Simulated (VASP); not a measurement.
# KSbO3 (Fd-3m) in VASP: notebook, part 2 of 2

VASP 6.6.1. The steps go on from the part before.

## (3) Electric field gradients, r2SCAN

Contents of POSCAR:

```
KSbO3
1.0
    0.0000000000      5.3143530000      5.3143530000
    5.3143530000      0.0000000000      5.3143530000
    5.3143530000      5.3143530000      0.0000000000
K Sb O
4 4 12
Direct
    0.6250000000      0.1250000000      0.6250000000
    0.6250000000      0.6250000000      0.1250000000
    0.1250000000      0.6250000000      0.6250000000
    0.6250000000      0.6250000000      0.6250000000
    0.1250000000      0.6250000000      0.1250000000
    0.1250000000      0.1250000000      0.6250000000
    0.6250000000      0.1250000000      0.1250000000
    0.1250000000      0.1250000000      0.1250000000
    0.4457740000      0.4457740000      0.0542260000
    0.1957740000      0.1957740000      0.8042260000
    0.0542260000      0.4457740000      0.0542260000
    0.0542260000      0.4457740000      0.4457740000
    0.4457740000      0.0542260000      0.0542260000
    0.4457740000      0.0542260000      0.4457740000
    0.1957740000      0.8042260000      0.1957740000
    0.8042260000      0.1957740000      0.8042260000
    0.0542260000      0.0542260000      0.4457740000
    0.8042260000      0.1957740000      0.1957740000
    0.1957740000      0.8042260000      0.8042260000
    0.8042260000      0.8042260000      0.1957740000
```

Contents of INCAR.step1:

```
SYSTEM = KSbO3
ALGO = Normal
EDIFF = 1E-4
ENCUT = 520
GGA = PE
ISMEAR = -1
LASPH = .True.
LCHARG = .False.
LREAL = Auto
LWAVE = .True.
NBANDS = 80
NELM = 100
PREC = Accurate
SIGMA = 0.02
```

Contents of INCAR.step2:

```
SYSTEM = KSbO3
ALGO = Normal
EDIFF = 1E-8
ENCUT = 520
ISIF = 2
ISMEAR = -1
ISTART = 1
LASPH = .True.
LCHARG = .False.
LEFG = .True.
LMIXTAU = .True.
LREAL = Auto
LWAVE = .False.
METAGGA = R2SCAN
NBANDS = 80
NELM = 100
PREC = Accurate
SIGMA = 0.02
```

Contents of KPOINTS:

```
k-points
0
Gamma
  4 4 4
  0 0 0
```

Potentials or basis: VASP PAW PBE potentials, release 64 (K_sv, Sb, O).

Launch:

```sh
cat potpaw_PBE.64/K_sv/POTCAR potpaw_PBE.64/Sb/POTCAR potpaw_PBE.64/O/POTCAR > POTCAR
cp INCAR.step1 INCAR
mpirun -np 1 vasp_std > vasp.out
cp INCAR.step2 INCAR
mpirun -np 1 vasp_std > vasp.out
```

OUTCAR:

```text
SYSTEM = KSbO3
   EDIFF = 1E-8
   ENCUT = 520
   ISIF = 2
   ISMEAR = -1
   ISTART = 1
   LASPH = .True.
   LREAL = Auto
   METAGGA = R2SCAN
   NELM = 100
   PREC = Accurate

 ion  position               nearest neighbor table
   1  0.625  0.125  0.625-  10 2.68  13 2.68  14 2.68  16 2.68  17 2.68  18 2.68   4 3.76   6 3.76
                             7 3.76   2 3.76   7 3.76   8 3.76   2 3.76   3 3.76   4 3.76   3 3.76
   2  0.625  0.625  0.125-   9 2.68  11 2.68  13 2.68  15 2.68  18 2.68  20 2.68   4 3.76   5 3.76
                             7 3.76   1 3.76   3 3.76   4 3.76   1 3.76   7 3.76   8 3.76   3 3.76
   3  0.125  0.625  0.625-  10 2.68  11 2.68  12 2.68  15 2.68  17 2.68  19 2.68   4 3.76   5 3.76
                             6 3.76   2 3.76   5 3.76   8 3.76   1 3.76   6 3.76   8 3.76   1 3.76
   4  0.625  0.625  0.625-   9 2.68  12 2.68  14 2.68  16 2.68  19 2.68  20 2.68   1 3.76   2 3.76
                             3 3.76   2 3.76   5 3.76   7 3.76   1 3.76   6 3.76   7 3.76   3 3.76
   5  0.125  0.625  0.125-   9 2.02  11 2.02  12 2.02  15 2.02  19 2.02  20 2.02   2 3.76   3 3.76
                             8 3.76   3 3.76   4 3.76   6 3.76   6 3.76   7 3.76   8 3.76   2 3.76
   6  0.125  0.125  0.625-  10 2.02  12 2.02  14 2.02  16 2.02  17 2.02  19 2.02   1 3.76   3 3.76
                             8 3.76   5 3.76   7 3.76   8 3.76   3 3.76   4 3.76   5 3.76   1 3.76
   7  0.625  0.125  0.125-   9 2.02  13 2.02  14 2.02  16 2.02  18 2.02  20 2.02   1 3.76   2 3.76
                             8 3.76   1 3.76   4 3.76   6 3.76   2 3.76   4 3.76   5 3.76   5 3.76
   8  0.125  0.125  0.125-  10 2.02  11 2.02  13 2.02  15 2.02  17 2.02  18 2.02   5 3.76   6 3.76
                             7 3.76   1 3.76   3 3.76   6 3.76   2 3.76   3 3.76   5 3.76   1 3.76
   9  0.446  0.446  0.054-   5 2.02   7 2.02   2 2.68   4 2.68
[... 912 lines left out ...]
   3       0.000    -0.000    -0.000   -42.708   -42.708    42.709
   4       0.000     0.000     0.000    42.709    42.709    42.709
   5       0.000    -0.000     0.000     9.835    -9.835     9.835
   6       0.000     0.000    -0.000    -9.835     9.835     9.835
[... 12 lines left out ...]
  19     -30.912    15.456    15.456     0.003     0.003  -112.110
  20      15.456    15.456   -30.912  -112.110     0.003     0.003
---------------------------------------------------------------------

 Electric field gradients after diagonalization (V/A^2)
 (convention: |V_zz| > |V_xx| > |V_yy|)
----------------------------------------------------------------------
 ion       V_xx      V_yy      V_zz     asymmetry (V_yy - V_xx)/ V_zz
----------------------------------------------------------------------
   1     -42.709   -42.708    85.417       0.000
   2     -42.709   -42.708    85.417       0.000
   3     -42.709   -42.708    85.417       0.000
   4     -42.709   -42.709    85.418       0.000
   5       9.835     9.835   -19.671       0.000
   6       9.835     9.835   -19.671       0.000
[... 12 lines left out ...]
  19     -96.654   -30.912   127.566       0.515
  20     -96.654   -30.912   127.566       0.515
----------------------------------------------------------------------

           NMR quadrupolar parameters

 Cq : quadrupolar parameter    Cq=e*Q*V_zz/h
 eta: asymmetry parameters     (V_yy - V_xx)/ V_zz
 Q  : nuclear electric quadrupole moment in mb (millibarn)
----------------------------------------------------------------------
 ion       Cq(MHz)       eta       Q (mb)
----------------------------------------------------------------------
   1       0.207       0.000       1.000
   2       0.207       0.000       1.000
   3       0.207       0.000       1.000
   4       0.207       0.000       1.000
   5      -0.048       0.000       1.000
   6      -0.048       0.000       1.000
[... 12 lines left out ...]
  19       0.308       0.515       1.000
  20       0.308       0.515       1.000
----------------------------------------------------------------------
```

Wall time 33 min (1 thread of AMD EPYC 7R13 (Zen 3), shared host); peak memory 0.51 GiB.

Results:

| Quantity | Value |
| --- | --- |
| Free energy | -234.3666 eV |
| Pressure | -5.3 GPa |
| Largest force | 0.347 eV/Å |
| Band gap on the k mesh | 1.65 eV, indirect (least direct gap 1.92 eV) |

Forces on the atoms (eV/Å):
```
K    0.000  0.000  0.000
K    0.000  0.000  0.000
K    0.000  0.000  0.000
K    0.000  0.000  0.000
Sb   0.000  0.000  0.000
Sb   0.000  0.000  0.000
Sb   0.000  0.000  0.000
Sb   0.000  0.000  0.000
O    0.000  0.000 -0.347
O    0.000  0.000 -0.347
O    0.000  0.347  0.000
O   -0.347  0.000  0.000
O    0.347  0.000  0.000
O    0.000 -0.347  0.000
O    0.000 -0.347  0.000
O    0.000  0.347  0.000
O    0.000  0.000  0.347
O   -0.347  0.000  0.000
O    0.347  0.000  0.000
O    0.000  0.000  0.347
```

Levels at points of the mesh, in eV from the valence-band top:
```
           k point  band 62  band 63  band 64  band 65  band 66  band 67
(0.00, 0.00, 0.00)    -0.26    -0.26    -0.26     1.65     4.71     6.07
(0.50, 0.00, 0.00)    -0.24    -0.10    -0.10     3.54     4.42     5.40
(0.50, 0.50, 0.00)    -0.36    -0.01    -0.01     4.02     4.02     5.30
```

Electric field gradients, principal values (V/Å²):
```
atom      Vxx      Vyy      Vzz
 1 K  -42.708  -42.709   85.417
 2 K  -42.708  -42.709   85.417
 3 K  -42.708  -42.709   85.417
 4 K  -42.709  -42.709   85.418
5 Sb    9.835    9.835  -19.671
6 Sb    9.835    9.835  -19.671
7 Sb    9.835    9.835  -19.671
8 Sb    9.835    9.835  -19.671
 9 O  -30.912  -96.654  127.566
10 O  -30.911  -96.658  127.569
11 O  -30.911  -96.658  127.569
12 O  -30.912  -96.654  127.566
13 O  -30.911  -96.658  127.569
14 O  -30.912  -96.654  127.566
15 O  -30.911  -96.658  127.569
16 O  -30.912  -96.654  127.566
17 O  -30.911  -96.658  127.569
18 O  -30.911  -96.658  127.569
19 O  -30.912  -96.654  127.566
20 O  -30.912  -96.654  127.566
```

Caveat: the PAW data sets were made with another functional, which shifts forces and pressure a little; spin-orbit coupling is left out, which moves the levels of the heavy elements. r2SCAN opens gaps a little over a GGA but as a rule still falls short of measured ones.
